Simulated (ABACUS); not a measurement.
# SnP (I4mm) in ABACUS: equation of state

Aim: energy against volume of SnP in PBE, for its equilibrium volume and stiffness.

Everything below comes from runs of ABACUS 3.10.1. Logs are shortened: lines on timing, memory, paths and dates and some standing lists are left out, and cuts for length are marked.

## (1) The crystal as given

The structure is tetragonal, space group I4mm (No. 107). Conventional cell: a = 3.841 Å, b = 3.841 Å, c = 6.070 Å, α = 90.00°, β = 90.00°, γ = 90.00°. Around Sn (site symmetry 4mm) lie 5 P at 2.61 to 2.75 Å. P (site symmetry 4mm) has 5 Sn at 2.61 to 2.75 Å as nearest neighbours.

The cell comes from a database or a generator and needn't be the stable form of this composition.

## (2) Equation of state, PBE, 21.04 Å³/atom (volume scaled by 0.94)

INPUT reads:

```
INPUT_PARAMETERS
suffix              SnP
calculation         scf
basis_type          pw
pseudo_dir          ./
symmetry            1
dft_functional      pbe
ecutwfc             73
pseudo_rcut         10
nspin               1
nbands              14
ks_solver           dav
smearing_method     fd
smearing_sigma      0.00367493
scf_thr             1e-08
scf_nmax            100
mixing_type         broyden
mixing_beta         0.7
cal_force           1
cal_stress          1
kpar                4
```

STRU reads:

```
ATOMIC_SPECIES
Sn 118.7100 Sn.upf
P 30.9738 P.upf

LATTICE_CONSTANT
1.8897261246

LATTICE_VECTORS
-1.8811406226 1.8811406226 2.9730841085
1.8811406226 -1.8811406226 2.9730841085
1.8811406226 1.8811406226 -2.9730841085

ATOMIC_POSITIONS
Direct

Sn
0.0
1
0.0006089000 0.0006089000 0.0000000000 1 1 1

P
0.0
1
0.5713921000 0.5713921000 0.0000000000 1 1 1
```

KPT reads:

```
K_POINTS
0
Gamma
10 10 10 0 0 0
```

Potentials or basis: PseudoDojo NC SR 0.4.1 PBE standard, plane waves.

Command:

```
$ OMP_NUM_THREADS=1 mpirun -np 4 abacus > log
```

running log:

```text
ABACUS v3.10.1

               Atomic-orbital Based Ab-initio Computation at UStc

 ------------------------------------------------------------------------------------

 READING GENERAL INFORMATION
                           global_out_dir = OUT.SnP/
                           global_in_card = INPUT
                               pseudo_dir = ./
                              orbital_dir =
                                    DSIZE = 4
                                    GSIZE = 1

 READING UNITCELL INFORMATION
                                    ntype = 2
                  lattice constant (Bohr) = 1.88973
              lattice constant (Angstrom) = 1

 READING ATOM TYPE 1
                               atom label = Sn
                      L=0, number of zeta = 1
                      L=1, number of zeta = 1
                      L=2, number of zeta = 1
             number of atom for this type = 1

 READING ATOM TYPE 2
                               atom label = P
                      L=0, number of zeta = 1
                      L=1, number of zeta = 1
                      L=2, number of zeta = 1
             number of atom for this type = 1

                        TOTAL ATOM NUMBER = 2
DIRECT COORDINATES
    atom                   x                   y                   z     mag                  vx                  vy                  vz
taud_Sn1            0.0006089000        0.0006089000        0.0000000000  0.0000        0.0000000000        0.0000000000        0.0000000000
taud_P1            0.5713921000        0.5713921000        0.0000000000  0.0000        0.0000000000        0.0000000000        0.0000000000

                          Volume (Bohr^3) = 283.992
                             Volume (A^3) = 42.0832

 Lattice vectors: (Cartesian coordinate: in unit of a_0)
             -1.88114            +1.88114            +2.97308
             +1.88114            -1.88114            +2.97308
             +1.88114            +1.88114            -2.97308
 Reciprocal vectors: (Cartesian coordinate: in unit of 2 pi/a_0)
                   +0           +0.265796           +0.168176
            +0.265796                  +0           +0.168176
            +0.265796           +0.265796                  +0
 The esolver type has been set to : ksdft_pw

                PAO radial cut off (Bohr) = 10

 Read in pseudopotential file is Sn.upf
                     pseudopotential type = NC
          exchange-correlation functional = PBE
                 nonlocal core correction = 1
                        valence electrons = 14
                                     lmax = 2
                           number of zeta = 3
                     number of projectors = 6
                           L of projector = 0
[... 5 lines left out ...]
                PAO radial cut off (Bohr) = 10

 Read in pseudopotential file is P.upf
                     pseudopotential type = NC
          exchange-correlation functional = PBE
                 nonlocal core correction = 1
                        valence electrons = 5
                                     lmax = 2
                           number of zeta = 2
                     number of projectors = 6
                           L of projector = 0
                           L of projector = 0
                           L of projector = 1
                           L of projector = 1
                           L of projector = 2
                           L of projector = 2
     initial pseudo atomic orbital number = 13

 SETUP THE ELECTRONS NUMBER
            electron number of element Sn = 14
      total electron number of element Sn = 14
             electron number of element P = 5
       total electron number of element P = 5
            AUTOSET number of electrons:  = 19
                           occupied bands = 10
                                   NBANDS = 14
                                   NLOCAL = 18

%%%%%%%%%%%%%%%%%%%%%%%%%%%%%%%%%%%%%%%%%%%%%%%%%%%%%%%%%%%%%%%%%%%%%%%%%%%%%%%%%%%%%%%%%%%%%%%%%%%%%%%%%%
 Warning: the number of valence electrons in pseudopotential > 4 for Sn: [Kr] 4d10 5s2 5p2
 Pseudopotentials with additional electrons can yield (more) accurate outcomes, but may be less efficient.
 If you're confident that your chosen pseudopotential is appropriate, you can safely ignore this warning.
%%%%%%%%%%%%%%%%%%%%%%%%%%%%%%%%%%%%%%%%%%%%%%%%%%%%%%%%%%%%%%%%%%%%%%%%%%%%%%%%%%%%%%%%%%%%%%%%%%%%%%%%%%

 SETUP THE PLANE WAVE BASIS
 energy cutoff for charge/potential (unit:Ry) = 292
            fft grid for charge/potential = [ 45, 45, 45 ]
                        fft grid division = [ 1, 1, 1 ]
        big fft grid for charge/potential = [ 45, 45, 45 ]
                                     nbxx = 91125
                                     nrxx = 91125
[... 79 lines left out ...]
                     BRAVAIS LATTICE NAME = 06. Tetrogonal I (body-centered)
                                    ibrav = 6
                       right hand lattice = 1
                        ROTATION MATRICES = 16
                               nkstot_ibz = 102
K-POINTS REDUCTION ACCORDING TO SYMMETRY
     IBZ    DIRECT_X    DIRECT_Y    DIRECT_Z  WEIGHT  ibz2bz
       1  0.00000000  0.00000000  0.00000000  0.0010       0
       2 -0.10000000  0.00000000  0.10000000  0.0080       1
       3 -0.20000000  0.00000000  0.20000000  0.0080       2
       4 -0.30000000  0.00000000  0.30000000  0.0080       3
       5 -0.40000000  0.00000000  0.40000000  0.0080       4
       6  0.50000000  0.00000000  0.50000000  0.0040       5
[... 22 lines left out ...]
      29  0.50000000  0.40000000  0.10000000  0.0160      45
      30 -0.40000000  0.40000000  0.00000000  0.0040      46
[... 72 further k points ...]

                               nkstot now = 102
[... K-POINTS DIRECT COORDINATES: 102 rows ...]

           k-point number in this process = 26
       minimum distributed K point number = 25
[... stars of the k points ...]

[... K-POINTS CARTESIAN COORDINATES: 26 rows ...]

[... K-POINTS DIRECT COORDINATES: 26 rows ...]

 SETUP PLANE WAVES FOR WAVE FUNCTIONS
     energy cutoff for wavefunc (unit:Ry) = 73
              fft grid for wave functions = [ 45, 45, 45 ]
                    number of plane waves = 4193
                         number of sticks = 415

 PARALLEL PW FOR WAVE FUNCTIONS
     PROC   COLUMNS(POT)             PW
        1            415           4193
 --------------- sum -------------------
        1            415           4193

 SETUP NONLOCAL PSEUDOPOTENTIALS IN PLANE WAVE BASIS
 Sn non-local projectors:
 projector 1 L=0
 projector 2 L=0
 projector 3 L=1
 projector 4 L=1
 projector 5 L=2
 projector 6 L=2
 P non-local projectors:
 projector 1 L=0
 projector 2 L=0
 projector 3 L=1
 projector 4 L=1
 projector 5 L=2
 projector 6 L=2
      TOTAL NUMBER OF NONLOCAL PROJECTORS = 36

 Init Non-Local PseudoPotential table :
 Init Non-Local-Pseudopotential done.

                                     npwx = 3007

 Make real space PAO into reciprocal space.
       max mesh points in Pseudopotential = 1001
     dq(describe PAO in reciprocal space) = 0.01
                                    max q = 1030

 number of pseudo atomic orbitals for Sn is 3
WARNING: norm of atomic wavefunction # 2 of atomic type Sn is 0.999999, renormalized
WARNING: norm of atomic wavefunction # 3 of atomic type Sn is 0.999616, renormalized

 number of pseudo atomic orbitals for P is 2
WARNING: norm of atomic wavefunction # 2 of atomic type P is 0.999977, renormalized

 -------------------------------------------
 SELF-CONSISTENT
 -------------------------------------------
                                 init_chg = atomic

 PW ALGORITHM --------------- ION=   1  ELEC=   1--------------------------------
 Notice: Threshold on eigenvalues was too large.
 hsover_error=0.19 > DRHO=0.0554325
 Origin diag ethr = 0.01
 New diag ethr = 0.00029175

 Density error is 0.0552017694202
                          Error Threshold = 0.000291749852622
----------------------------------------------------------
     Energy           Rydberg                 eV
----------------------------------------------------------
 E_KohnSham     -171.4491309179      -2332.6850976307
 E_Harris       -172.4372015410      -2346.1284881318
 E_Fermi        0.7961313557         10.8319227940
----------------------------------------------------------
[... 63 lines left out ...]
 Density error is 2.20013201279e-09
                          Error Threshold = 1.87211118577e-10
----------------------------------------------------------
     Energy           Rydberg                 eV
----------------------------------------------------------
 E_KohnSham     -171.4628293099      -2332.8714738164
 E_KS(sigma->0) -171.4627095414      -2332.8698442814
 E_Harris       -171.4627170237      -2332.8699460834
 E_band         -4.4681642252        -60.7924930630
 E_one_elec     -49.4112150705       -672.2740700628
 E_Hartree      37.3432930452        508.0815674991
 E_xc           -48.2906170059       -657.0275512154
 E_Ewald        -111.1040507416      -1511.6481609673
 E_entropy(-TS) -0.0002395371        -0.0032590699
 E_descf        0.0000000000         0.0000000000
 E_exx          0.0000000000         0.0000000000
 E_Fermi        0.8091567265         11.0091420557
----------------------------------------------------------

 charge density convergence is achieved
 final etot is -2332.8714738 eV
 EFERMI = 11.009142056 eV

 STATE ENERGY(eV) AND OCCUPATIONS    NSPIN == 1
 1/26 kpoint (Cartesian) = 0.0000 0.0000 0.0000 (3007 pws)
       1       -10.8166     0.00200000
       2       -10.8066     0.00200000
       3       -10.7897     0.00200000
       4       -10.7792     0.00200000
       5       -10.7792     0.00200000
       6       -2.70362     0.00200000
       7        9.28189     0.00200000
       8        9.28189     0.00200000
       9        9.34362     0.00200000
      10        9.77294     0.00200000
      11        14.8520    8.36928e-37
      12        15.6341    1.34514e-43
      13        15.6341    1.34514e-43
      14        16.0180    6.22750e-47
[... 66 lines left out ...]
       1       -10.8286     0.00800000
       2       -10.8153     0.00800000
       3       -10.7849     0.00800000
       4       -10.7530     0.00800000
       5       -10.7504     0.00800000
       6      -0.271140     0.00800000
       7        2.09791     0.00800000
       8        8.76374     0.00800000
       9        10.0326     0.00800000
      10        11.5930    6.79415e-08
      11        12.7270    9.59025e-18
      12        13.0226    2.59699e-20
      13        14.0773    1.79101e-29
      14        20.2024    1.12566e-82

[... levels at 20 further k points ...]

------------------------------------------------------------------------------------------
 TOTAL-FORCE (eV/Angstrom)
------------------------------------------------------------------------------------------
                       Sn1         0.0000000000         0.0000000000         0.3145986683
                        P1         0.0000000000         0.0000000000        -0.3145986683
------------------------------------------------------------------------------------------

----------------------------------------------------------------
 TOTAL-STRESS (KBAR)
----------------------------------------------------------------
        75.4189909430        -0.0000000000        -0.0000000000
        -0.0000000000        75.4189909430         0.0000000000
         0.0000000000         0.0000000000        62.8421091392
----------------------------------------------------------------
 TOTAL-PRESSURE: 71.226697 KBAR

 --------------------------------------------
 !FINAL_ETOT_IS -2332.8714738163512266 eV
 --------------------------------------------
```

Run time: 22 s. Hardware: 4 MPI ranks of Intel Xeon 6975P-C (Granite Rapids), shared host; peak memory 0.36 GiB.

Results:

```
Free energy            : -2332.8715 eV
Pressure               : 7.1 GPa
Largest force          : 0.315 eV/Å
Band gap on the k mesh : none (metal or under the smearing width)
```

(Part 1 of 2 ends here.)
